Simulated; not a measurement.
Crystal: MnAu.

```
Au Mn
1.0
     3.20776    0.00000    0.00000
     0.00000    3.20776    0.00000
     0.00000    0.00000    3.20776
Au Mn
1 1
Direct
  0.00000 0.00000 0.00000
  0.50000 0.50000 0.50000
```

The cell comes from a database or a generator and needn't be the stable form of this composition.

```yaml
Program: an electronic-structure code
Task: relaxation of cell and atoms
Functional: RPBE
Dispersion: D3(BJ)
Potentials_or_basis: built-in PAW
Cutoff: "420 eV (not typed: the program's choice for these potentials)"
k_mesh: 8 × 8 × 8
Occupations: fermi-dirac, width 0.05 eV
Spin: collinear spin, ferromagnetic start
Starting_moments: "[0.0, 4.0] μB"
```

At the start: volume 16.50 Å³/atom.

Where does the relaxation end?

It ends after 5 steps and the volume is 14.04 Å³/atom (-14.9 %); space group Pm-3m (No. 221, to 0.05 Å); moment 3.82 μB per cell.

Step by step:
| step | energy change (eV) | largest force (eV/Å) | volume (Å³) |
| --- | --- | --- | --- |
| 1 | 0.0000 | 0.0000 | 33.01 |
| 2 | -0.4108 | 0.0000 | 28.41 |
| 3 | -0.4131 | 0.0000 | 27.93 |
| 4 | -0.4136 | 0.0000 | 28.08 |
| 5 | -0.4103 | 0.0000 | 28.08 |

Final structure:
```
CELL_PARAMETERS angstrom
3.03945 0.00000 0.00000
0.00000 3.03945 0.00000
0.00000 0.00000 3.03945
ATOMIC_POSITIONS crystal
Au 0.00000 0.00000 0.00000
Mn 0.50000 0.50000 0.50000
```

Caveat: the plane-wave basis is chosen anew once the cell has moved, so the energies of steps on either side of that aren't comparable; pairwise dispersion overbinds metals, which lowers pressure and volume; the PAW data sets come from PBE, with cores solved anew for the run's functional, which leaves a small shift of forces and pressure.

Run time: the RPBE+D3(BJ) cell relaxation behind this (2 atoms in its input) took 46 s of wall time on 2 threads of AMD EPYC (Zen 3), with a peak memory of 0.38 GiB. The command was `dft run input.yaml --threads 2 --pin off --max-ram 5632MiB --backend cpu --events-out ev --progress --plain --runs-dir out`. The host was shared, so the time is rough. The program was a development build.
